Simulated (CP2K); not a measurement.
Runs of CP2K 2026.2 on HfS2. It takes space group P-3m1 (No. 164, trigonal). Conventional cell: a = 3.640 Å, b = 3.640 Å, c = 6.056 Å, α = 90.00°, β = 90.00°, γ = 120.00°. Hf (site symmetry -3m) has 6 S at 2.54 Å as nearest neighbours. S (site symmetry 3m) has 3 Hf at 2.54 Å as nearest neighbours. The cell is a database's computed one.

| task | level | potentials or basis | U | k mesh | smearing | EPS_DEFAULT | NGRIDS | PLUS_U_METHOD | shape of the broadening | broadening of the DOS (eV) | gap on the mesh (eV) | pressure (GPa) | largest force (eV/Å) |
| --- | --- | --- | --- | --- | --- | --- | --- | --- | --- | --- | --- | --- | --- |
| projected density of states | PBE+U | GTH_POTENTIALS Hf GTH-PBE-q12, S GTH-PBE-q6; DZVP-MOLOPT-SR-GTH basis | Hf d U = 6.0 eV | 7 × 7 × 4 | fermi-dirac 0.05 eV | 1.0E-9 | 5 | MULLIKEN | GAUSSIAN | 0.1 eV | 2.31 | - | 0.25 |
| single point | PBE | POTENTIAL_UZH Hf GTH-PBE-q12, S GTH-PBE-q6; TZVP-MOLOPT-PBE-GTH basis | - | 8 × 8 × 5 | gaussian 0.012 eV | 1.0E-10 | 4 | - | - | - | 1.27 | 0.8 | 0.12 |
| projected density of states | PBE+U | GTH_POTENTIALS Hf GTH-PBE-q12, S GTH-PBE-q6; DZVP-MOLOPT-SR-GTH basis | Hf d U = 8.0 eV | 7 × 7 × 4 | fermi-dirac 0.05 eV | 1.0E-9 | 5 | MULLIKEN | GAUSSIAN | 0.1 eV | (b) | - | 0.31 |
| projected density of states | PBE+U | GTH_POTENTIALS Hf GTH-PBE-q12, S GTH-PBE-q6; DZVP-MOLOPT-SR-GTH basis | Hf d U = 4.0 eV | 7 × 7 × 4 | fermi-dirac 0.05 eV | 1.0E-9 | 5 | MULLIKEN | GAUSSIAN | 0.1 eV | 1.97 | - | (a) |
| single point | PBE | POTENTIAL_UZH Hf GTH-PBE-q12, S GTH-PBE-q6; TZVP-MOLOPT-PBE-GTH basis | - | 8 × 8 × 5 | gaussian 0.017 eV | 1.0E-10 | 4 | - | - | - | 1.27 | 0.8 | 0.12 |

Alike in all rows: no spin polarisation; cell as given.

Q: Estimate the missing entries.

A: (a) 0.19; (b) 2.63.

Caveats: spin-orbit coupling is left out, which moves the levels of the heavy elements; an odd mesh through Γ misses points on the zone boundary, where band edges often lie; this functional lacks dispersion, which binds the layers, so the pressure and a relaxed spacing across them are unreliable; the basis of atomic orbitals isn't converged, which shifts pressures, moduli and gaps; this program's U acts on Mulliken populations of all basis functions of the shell, so it isn't the U of plane-wave codes (some runs); energies scatter by some meV and the pressure isn't listed (some runs).

A k mesh can miss the band edges, and the runs leave out spin-orbit coupling on Hf.

Timing: 5 timed runs behind this (inputs of 3 atoms) took 22 to 26 s of wall time each (median 23 s), on one thread of Arm Neoverse V2. Launch command of the longest: `OMP_NUM_THREADS=1 cp2k.psmp -i hfs2_scf.inp -o hfs2_scf.out`. The hosts were shared with other jobs, which can slow a run.
